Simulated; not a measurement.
Runs of the program on InPd. It takes space group Pm-3m (No. 221, cubic). Conventional cell: a = 3.272 Å, b = 3.272 Å, c = 3.272 Å, α = 90.00°, β = 90.00°, γ = 90.00°. In (site symmetry m-3m) is surrounded by 8 Pd at 2.83 Å. Pd (site symmetry m-3m) has 8 In at 2.83 Å as nearest neighbours. The cell comes from a database or a generator and needn't be the stable form of this composition.

```tsv
task	level	cutoff (eV)	pressure (GPa)	V0 of scaled cells (Å³/atom)	B0 (GPa)
band structure	PBE	250	3.6	-	-
band structure	LDA	250	-7.0	-	-
equation of state	PBEsol	-	-	17.12	(b)
equation of state	r2SCAN	-	-	17.44	(a)
equation of state	LDA	-	-	16.61	(c)
```

Alike in all rows: potentials or basis all-electron LAPW, scalar-relativistic; no spin polarisation; cell as given; k mesh 8 × 8 × 8; smearing fermi-dirac 0.05 eV; basis error allowed 0.001 eV/atom.

Q: Estimate the missing entries.

A: (a) 133; (b) 138; (c) 156.

Run times: 5 timed runs behind this (inputs of 2 atoms) took 18 s to 3 min of wall time each (median 2.3 min), on one thread of Arm Neoverse N1 or Arm Neoverse V1. The hosts were shared, so the times are rough. The program was a development build.
